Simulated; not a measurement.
# GeSe (Pnma): notebook

Aim: see how the results for GeSe move with the level of theory and the settings. Levels: PBEsol+D3(BJ), revPBE+D3(BJ), revPBE. Tasks: relaxation of cell and atoms.

All numbers are computed with an electronic-structure code; they aren't measurements. Logs are shortened: lines on timing, memory, paths and dates and some standing lists are left out, and cuts for length are marked.

### Step 1. Starting point

Symmetry: Pnma, No. 62, orthorhombic system. Conventional cell: a = 10.790 Å, b = 3.820 Å, c = 4.380 Å, α = 90.00°, β = 90.00°, γ = 90.00°. Se (site symmetry m) has 3 Ge at 2.54 to 2.58 Å as nearest neighbours. Ge (site symmetry m) is surrounded by 3 Se at 2.54 to 2.58 Å.

### Step 2. Relaxation of cell and atoms, PBEsol+D3(BJ)

File input.yaml:

```yaml
crystal:
  lattice:
    - [10.79, 0.0, 0.0]
    - [0.0, 3.82, 0.0]
    - [0.0, 0.0, 4.38]
  atoms:
    - { symbol: Se, position: [0.148, 0.25, 0.503] }
    - { symbol: Se, position: [0.648, 0.25, 0.997] }
    - { symbol: Se, position: [0.352, 0.75, 0.003] }
    - { symbol: Se, position: [0.852, 0.75, 0.497] }
    - { symbol: Ge, position: [0.879, 0.25, 0.106] }
    - { symbol: Ge, position: [0.379, 0.25, 0.394] }
    - { symbol: Ge, position: [0.621, 0.75, 0.606] }
    - { symbol: Ge, position: [0.121, 0.75, 0.894] }
hamiltonian:
  xc: pbesol
  pseudopotentials: { kind: paw }
  dispersion: d3bj
kpoints:
  mp_grid: { grid: [3, 7, 6] }
scf:
  occupations: { method: fermi_dirac, width: 0.05 }
output:
  forces: true
  stress: true
relax:
  f_tol: 0.01
  max_steps: 40
  cell: { stress_tol: 0.05 }
```

Potentials or basis: built-in PAW.

Launch:

```sh
dft run input.yaml --threads 4 --pin off --max-ram 11264MiB --backend cpu --events-out ev --progress --plain --runs-dir out
```

The log of the run:

```text
Warning: RAYON_NUM_THREADS=4 ignored (pool sized by the plan → 4); use --threads N
Engine: dft, x86_64-unknown-linux-gnu
Pseudopotentials: kind: paw
Pseudopotential: Se, paw, valence charge 16, recommended cutoff 420 eV (normal), Se.paw
Pseudopotential: Ge, paw, valence charge 14, recommended cutoff 420 eV (normal), Ge.paw
Functional definition: PBEsol
  exchange = pbesol_x
  correlation = pbesol_c
Crystal: 8 atoms, lattice volume = 180.534 Å³
Basis set: ecut = 420 eV, 3547 PW (Γ), exchange–correlation on 150×54×60 points (8 copies of the dense FFT grid, shifted against one another)
Bands: 72, of which v1, the nominal top of the filled ones, is band 60 counted from 1 (59 counted from 0)
Symmetry: 8 space group operations
Space group: Pnma (ITA 62), of the structure as read, at distance tolerance 5.7e-5 Å
k-points: 32 of 126
Non-local potential: Se, projectors of the file, l = 0: 2, l = 1: 2, l = 2: 3, l = 3: 1
Non-local potential: Ge, projectors of the file, l = 0: 2, l = 1: 2, l = 2: 3, l = 3: 1
PAW form: soft (Blöchl's): semilocal exchange-correlation on the pseudo side does not see the compensation charge
PAW frozen core: Se, regenerated for the run's functional, and the local potential with it (the file was generated under x = pbe(κ = 0.804, μ = 0.2195149727645171), c = pbe(β = 0.06672455060314922))
PAW frozen core: Ge, regenerated for the run's functional, and the local potential with it (the file was generated under x = pbe(κ = 0.804, μ = 0.2195149727645171), c = pbe(β = 0.06672455060314922))
PAW one-centre angular grid: Se, 590 points (default); XC on 64 Gauss nodes
PAW one-centre angular grid: Ge, 590 points (default); XC on 64 Gauss nodes
Initial density: superposition of atomic densities (neutral atoms: chi_scale 0, normalization atom), corrected by the library's trained network
Initial wavefunctions: pseudopotential atomic-orbital guess
Functional: x = pbesol(κ = 0.804, μ = 0.12345679012345678), c = pbesol(β = 0.046)
SCF iter   1: F=—  HF=-38715.202593 eV  |F-HF|=—  |Δ(HF+E_count)|=         —  Δρ=2.61e-3  dr2=1.91e-2  ethr=1.77e-3  ⟨swp⟩=6.1  Hψ=8048  notcnv=0  defer=8
preconditioner: auto → Resta (q_TF=auto, 2.549 Å⁻¹)  ε∞=2.8  [insulator: Δε(μ)=0.554 eV  Ē_g=18.645 eV  σ=0.050 eV  W_gap=0.99  n_scr=56 (ndim 8)  ℏωp=24.7 eV  f_vac=0.000  D(μ)=0.00/eV (n_scr^D=0)  ε∞_Penn≈2.8]
SCF iter   2: F=—  HF=-38715.195453 eV  |F-HF|=—  |Δ(HF+E_count)|=   7.14e-3  Δρ=1.33e-3  dr2=4.98e-3  ethr=1.59e-5  ⟨swp⟩=2.3  Hψ=3767  notcnv=0  defer=43
SCF iter   3: F=—  HF=-38715.194767 eV  |F-HF|=—  |Δ(HF+E_count)|=   6.86e-4  Δρ=4.54e-4  dr2=4.26e-4  ethr=4.15e-6  ⟨swp⟩=2.0  Hψ=2652  notcnv=0  defer=43
SCF iter   4: F=—  HF=-38715.194710 eV  |F-HF|=—  |Δ(HF+E_count)|=   5.77e-5  Δρ=1.14e-4  dr2=2.20e-5  ethr=3.55e-7  ⟨swp⟩=2.0  Hψ=3460  notcnv=0  defer=43
SCF iter   5: F=—  HF=-38715.194706 eV  |F-HF|=—  |Δ(HF+E_count)|=   3.62e-6  Δρ=3.63e-5  dr2=1.57e-6  ethr=1.83e-8  ⟨swp⟩=2.0  Hψ=4100  notcnv=0  defer=43
[... 96 lines left out ...]
SCF 7 converged in 9 iterations: F = -38715.214447 eV  dr2 = 1.09e-15
relax step   7: F+E_penalty+E_count = -38715.21444717 eV  Δ(F+E_penalty+E_count) = +2.912e-4 eV  max|allowed force component| = 5.243e-3 eV/Å  Δτ_max = 0.0000 Å  P = -0.003 GPa  Ω = 178.365 Å³  stress off target by 2.94e-2 GPa  SCF on the basis re-selected at this cell (its energy is not comparable with the rows above)  (9 SCF iters)
basis re-selected at this cell: Δ(F+E_penalty+E_count) = +2.912e-4 eV, ΔP = +0.000 GPa vs the last step (what re-selecting the basis moved, of the pressure what is left beyond the Pulay correction that the steps carried, after the strain that the cell walked since its last selection, with what the two solves' SCF thresholds leave and, on support functions, any second-order correction that the steps lacked; it is no measure of the basis error at this ecutwfc). The dense FFT grid was sized anew with the basis: this SCF ran on 72×27×30 points, the steps before it on 75×27×30, so part of this shift can come from that change (see relax.cell in the input reference). This SCF's stress stands 2.94e-2 GPa from its target on what of the cell is left free (relax.cell.stress_tol is 5.00e-2 GPa) and its largest allowed force component is 5.24e-3 eV/Å (relax.f_tol is 1.00e-2 eV/Å): within both
dispersion: the relaxed geometry stands within reach of a switch of an atom's C6, across which e_disp changes (each atom's share, over what another start of this relaxation can change, counted as every distance, since the cell relaxes too: site 4 (Ge), some 0.03 eV, crossed with farther neighbours; site 5 (Ge), some 0.03 eV, crossed with farther neighbours; site 6 (Ge), some 0.03 eV, crossed with farther neighbours; site 7 (Ge), some 0.03 eV, crossed with farther neighbours; some 0.13 eV in sum): a start on the other side of the switch can end at another minimum, lower or higher, and the walk did not compare the two: the search finds no start: the shortest move that carries the atoms past their switches is longer than one may be, or their switch too gentle for it, or the run's symmetry leaves no such move, or it raises the dispersion energy and nothing straight past it gives that back (hamiltonian.dispersion, Limitations)
SCF converged after 9 iterations
Free energy (F): -38715.214447 eV
Harris-Foulkes:  -38715.214447 eV  (|F-HF|=7.28e-12)
Internal energy: -38715.214302 eV  (E = F + TS)
E sigma→0 (E₀):  -38715.214375 eV
Entropy (-TS):   -0.000145 eV (-0.018 meV/atom)
Fermi energy:    9.280508 eV
--- Per-component energies (eV) ---
  E_band       = -2049.132215
  E_kinetic    = 913.264975
  E_local      = -18492.485612  (includes V_loc(G=0)·N_el)
  E_nonlocal   = -706.291677
  E_hartree    = 8616.891049
  E_xc         = -712.887742
  E_vxc        = -650.129817  (∫ρ·V_xc dr)
  E_paw        = -15369.085964  (= ΣΔE_a)
  E_vpaw       = -347.270937  (= ΣTr[D̂ρ^β])
  E_aug_tail   = -0.001245  (compensation charges beyond the density's cutoff)
  E_ewald      = -12969.781659
  E_disp       = -2.541975  (pairwise vdW)
  E_core_change = 7.705547  (= ΣΔE_core)
  E_smearing   = -0.000145  (= −TS)
  E_closure    = 0.000000  (closes the sum)
  Σ components = -38715.214447   (vs F -38715.214447, Δ=0.00e0)
--- Forces (eV/Å), atoms counted from 1 ---
  atom   1  Se    -0.00184230    -0.00000000     0.00047083
  atom   2  Se    -0.00184230     0.00000000    -0.00047083
  atom   3  Se     0.00184230    -0.00000000     0.00047083
  atom   4  Se     0.00184230     0.00000000    -0.00047083
  atom   5  Ge     0.00215283    -0.00000000    -0.00524253
  atom   6  Ge     0.00215283     0.00000000     0.00524253
  atom   7  Ge    -0.00215283    -0.00000000    -0.00524253
  atom   8  Ge    -0.00215283     0.00000000     0.00524253
  max |Σ_I F_I| component: 1.30e-18 eV/Å
--- Stress (GPa, compression-positive) ---
        0.029351      -0.000000       0.000000
       -0.000000      -0.018335      -0.000000
        0.000000      -0.000000      -0.020697
  P = ⅓ Tr σ = -0.0032 GPa (-0.032 kbar)
--- Relaxed structure (6 steps of the walk, 4 accepted, 1 SCFs on fresh bases) ---
  F+E_penalty+E_count = -38715.21444717 eV   max|allowed force component| = 5.243e-3 eV/Å   (the final SCF, on the basis selected at the relaxed cell)
  cell:  # Å, volume = 178.3650 Å³
    - [10.75116324978987, -7.330714816727408e-33, -5.882956091166822e-33]
    - [-2.7336117796188745e-33, 3.8459228400506986, 8.461179317867945e-33]
    - [-2.3880767079991365e-33, 9.701561626246492e-33, 4.313736154525189]
  atoms:
    - { symbol: Se, position: [0.1435832791075636, 0.25000000000000006, 0.49697089565836255] }
    - { symbol: Se, position: [0.6435832791075636, 0.25000000000000006, 1.0030291043416377] }
    - { symbol: Se, position: [0.3564167208924365, 0.7500000000000001, -0.0030291043416376257] }
    - { symbol: Se, position: [0.8564167208924364, 0.7500000000000001, 0.5030291043416377] }
    - { symbol: Ge, position: [0.8778575379771028, 0.25000000000000006, 0.10857703727078039] }
    - { symbol: Ge, position: [0.377857537977103, 0.25000000000000006, 0.3914229627292198] }
    - { symbol: Ge, position: [0.6221424620228971, 0.7500000000000001, 0.6085770372707805] }
    - { symbol: Ge, position: [0.1221424620228971, 0.7500000000000001, 0.8914229627292197] }
```

Wall time 59 s (4 threads of Intel Xeon at 2.70GHz, shared host); peak memory 0.84 GiB.

Results:

```yaml
Free_energy: -38715.2144 eV
Relaxed_volume: 22.30 Å³/atom
Relaxed_cell: a = 10.751 Å, b = 3.846 Å, c = 4.314 Å, α = 90.00°, β = 90.00°, γ = 90.00°
Space_group_after_relaxing_to_0.05_Å: Pnma (No. 62)
Energy_gained_by_relaxing: 2.5 meV/atom
Ionic_steps: 5
Pressure_after_relaxing: 0.0 GPa
Largest_force_after_relaxing: 0.006 eV/Å
```

Forces on the atoms (eV/Å):
```
Se  -0.002  0.000  0.000
Se  -0.002  0.000  0.000
Se   0.002  0.000  0.000
Se   0.002  0.000  0.000
Ge   0.002  0.000 -0.005
Ge   0.002  0.000  0.005
Ge  -0.002  0.000 -0.005
Ge  -0.002  0.000  0.005
```

The path:
```tsv
step	energy change (eV)	largest force (eV/Å)	volume (Å³)
1	0.0000	0.2022	180.53
2	-0.0181	0.0088	177.98
3	-0.0192	0.0285	178.34
4	-0.0200	0.0057	178.36
5	-0.0197	0.0057	178.36
```

Final structure:
```xyz
8
Lattice="10.7512 0.0000 0.0000 0.0000 3.8459 0.0000 0.0000 0.0000 4.3137" Properties=species:S:1:pos:R:3 pbc="T T T"
Se    1.5437    0.9615    2.1438
Se    6.9193    0.9615    4.3268
Se    3.8319    2.8844   -0.0131
Se    9.2075    2.8844    2.1699
Ge    9.4380    0.9615    0.4684
Ge    4.0624    0.9615    1.6885
Ge    6.6888    2.8844    2.6252
Ge    1.3132    2.8844    3.8454
```

Caveat: the plane-wave basis is chosen anew once the cell has moved, so the energies of steps on either side of that aren't comparable; the PAW data sets come from PBE, with cores solved anew for the run's functional, which leaves a small shift of forces and pressure.

### Step 3. Relaxation of cell and atoms, revPBE+D3(BJ)

input.yaml, as its differences from that of step 2:

```diff
@@ -15,3 +15,3 @@
 hamiltonian:
-  xc: pbesol
+  xc: revpbe
   pseudopotentials: { kind: paw }
```

Potentials or basis: built-in PAW.

Launch:

```sh
dft run input.yaml --threads 4 --pin off --max-ram 11264MiB --backend cpu --events-out ev --progress --plain --runs-dir out
```

Wall time 75 s (4 threads of Intel Xeon at 2.70GHz, shared host); peak memory 0.85 GiB.

Results (log left out):

| Quantity | Value |
| --- | --- |
| Free energy | -39097.0100 eV |
| Relaxed volume | 23.59 Å³/atom |
| Relaxed cell | a = 10.968 Å, b = 3.879 Å, c = 4.437 Å, α = 90.00°, β = 90.00°, γ = 90.00° |
| Space group after relaxing (to 0.05 Å) | Pnma (No. 62) |
| Energy gained by relaxing | 17.7 meV/atom |
| Ionic steps | 8 |
| Pressure after relaxing | 0.0 GPa |
| Largest force after relaxing | 0.006 eV/Å |
| Band gap on the k mesh | 0.76 eV |

Forces in eV/Å, atoms in the order of the input:
```
Se  -0.006  0.000 -0.001
Se  -0.006  0.000  0.001
Se   0.006  0.000 -0.001
Se   0.006  0.000  0.001
Ge   0.001  0.000  0.000
Ge   0.001  0.000  0.000
Ge  -0.001  0.000  0.000
Ge  -0.001  0.000  0.000
```

Step by step:
| step | energy change (eV) | largest force (eV/Å) | volume (Å³) |
| --- | --- | --- | --- |
| 1 | 0.0000 | 0.2436 | 180.53 |
| 2 | -0.1016 | 0.1630 | 193.22 |
| 3 | -0.1227 | 0.0395 | 192.13 |
| 4 | -0.1373 | 0.0453 | 189.08 |
| 5 | -0.1398 | 0.0232 | 188.85 |
| 6 | -0.1404 | 0.0114 | 188.80 |
| 7 | -0.1407 | 0.0059 | 188.76 |
| 8 | -0.1416 | 0.0058 | 188.76 |

Final structure:
```
Se Ge
1.0
    10.96838    0.00000    0.00000
     0.00000    3.87854    0.00000
     0.00000    0.00000    4.43705
Se Ge
4 4
Direct
  0.14520 0.25000 0.49974
  0.64520 0.25000 0.00026
  0.35480 0.75000 0.99974
  0.85480 0.75000 0.50026
  0.87653 0.25000 0.11189
  0.37653 0.25000 0.38811
  0.62347 0.75000 0.61189
  0.12347 0.75000 0.88811
```

Caveat: odd divisions of the mesh miss points on the zone boundary, where band edges often lie, so the gap on the mesh can be too wide; the plane-wave basis is chosen anew once the cell has moved, so the energies of steps on either side of that aren't comparable; the PAW data sets come from PBE, with cores solved anew for the run's functional, which leaves a small shift of forces and pressure.

### Step 4. Relaxation of cell and atoms, revPBE

input.yaml, as its differences from that of step 3:

```diff
@@ -17,3 +17,2 @@
   pseudopotentials: { kind: paw }
-  dispersion: d3bj
 kpoints:
```

Launch:

```sh
dft run input.yaml --threads 4 --pin off --max-ram 11264MiB --backend cpu --events-out ev --progress --plain --runs-dir out
```

It took 6.3 min on 4 threads of Intel Xeon at 2.70GHz, shared host; peak memory 1.1 GiB.

The run converged. Its results:

| Property | Result |
| --- | --- |
| Free energy | -39091.6651 eV |
| Relaxed volume | 35.21 Å³/atom |
| Relaxed cell | a = 15.720 Å, b = 3.940 Å, c = 4.548 Å, α = 90.00°, β = 90.00°, γ = 90.00° |
| Space group after relaxing (to 0.05 Å) | Pnma (No. 62) |
| Energy gained by relaxing | 46.9 meV/atom |
| Ionic steps | 32 |
| Pressure after relaxing | 0.0 GPa |
| Largest force after relaxing | 0.004 eV/Å |
| Band gap on the k mesh | 1.53 eV |

Forces on the atoms (eV/Å):
```
Se   0.004  0.000  0.000
Se   0.004  0.000  0.000
Se  -0.004  0.000  0.000
Se  -0.004  0.000  0.000
Ge  -0.003  0.000  0.000
Ge  -0.003  0.000  0.000
Ge   0.003  0.000  0.000
Ge   0.003  0.000  0.000
```

Step by step:
```
step  energy change (eV)  largest force (eV/Å)  volume (Å³)
   1              0.0000                0.2649       180.53
   2             -0.2569                0.0865       206.64
   3             -0.2818                0.0422       207.83
   4             -0.2945                0.0508       210.86
   5             -0.2954                0.0823       213.27
   6             -0.2987                0.0032       214.61
   7             -0.2987                0.0010       215.14
   8             -0.3106                0.0019       215.14
   9             -0.3140                0.0063       219.34
  10             -0.3163                0.0155       225.37
  11             -0.3177                0.0027       228.31
  12             -0.3194                0.0258       238.34
  13             -0.3201                0.0324       240.03
  14             -0.3207                0.0131       239.81
  15             -0.3207                0.0202       240.07
  16             -0.3212                0.0017       239.35
  17             -0.3214                0.0029       239.02
  18             -0.3215                0.0029       238.65
  19             -0.3215                0.0013       238.50
  20             -0.3318                0.0011       238.50
  21             -0.3347                0.0113       238.75
  22             -0.3454                0.0183       244.43
  23             -0.3480                0.0714       249.90
  24             -0.3529                0.0481       255.04
  25             -0.3535                0.0314       261.24
  26             -0.3547                0.0041       260.75
  27             -0.3627                0.0051       260.75
  28             -0.3663                0.0118       265.03
  29             -0.3698                0.0195       271.23
  30             -0.3704                0.0313       282.39
  31             -0.3712                0.0034       281.68
  32             -0.3750                0.0041       281.68
```

Final structure:
```
CELL_PARAMETERS angstrom
15.71982 0.00000 0.00000
0.00000 3.93976 0.00000
0.00000 0.00000 4.54814
ATOMIC_POSITIONS crystal
Se 0.17018 0.25000 0.40351
Se 0.67018 0.25000 0.09649
Se 0.32982 0.75000 0.90351
Se 0.82982 0.75000 0.59649
Ge 0.82968 0.25000 0.20932
Ge 0.32968 0.25000 0.29068
Ge 0.67032 0.75000 0.70932
Ge 0.17032 0.75000 0.79068
```

Caveat: the volume moved by over 15 %; odd divisions of the mesh miss points on the zone boundary, where band edges often lie, so the gap on the mesh can be too wide; the plane-wave basis is chosen anew once the cell has moved, so the energies of steps on either side of that aren't comparable; this functional lacks dispersion, which binds the layers, so the pressure and a relaxed spacing across them are unreliable, and here the layers came unbound; the volume moved by +56 % from the deposited cell, more than functionals usually miss; the PAW data sets come from PBE, with cores solved anew for the run's functional, which leaves a small shift of forces and pressure. A k mesh can miss the band edges.

### Step 5. The runs side by side

```tsv
level	gap on the mesh (eV)	pressure (GPa)	relaxed volume (Å³/atom)	largest force (eV/Å)
PBEsol+D3(BJ)	-	0.0	22.30	0.01
revPBE+D3(BJ)	0.76	0.0	23.59	0.01
revPBE	1.53	0.0	35.21	-
```

Alike in all rows: task relaxation of cell and atoms; potentials or basis built-in PAW; no spin polarisation; cell relaxed; k mesh 3 × 7 × 6; cutoff (eV) 420; smearing fermi-dirac 0.05 eV.

Caveats: the plane-wave basis is chosen anew once the cell has moved, so the energies of steps on either side of that aren't comparable; the PAW data sets come from PBE, with cores solved anew for the run's functional, which leaves a small shift of forces and pressure; odd divisions of the mesh miss points on the zone boundary, where band edges often lie, so the gap on the mesh can be too wide (some runs); the volume moved by over 15 % (some runs); this functional lacks dispersion, which binds the layers, so the pressure and a relaxed spacing across them are unreliable, and here the layers came unbound (some runs); the volume moved by +56 % from the deposited cell, more than functionals usually miss (some runs).

Total energies depend on the potentials used, so only differences within one code and one set of settings carry meaning.
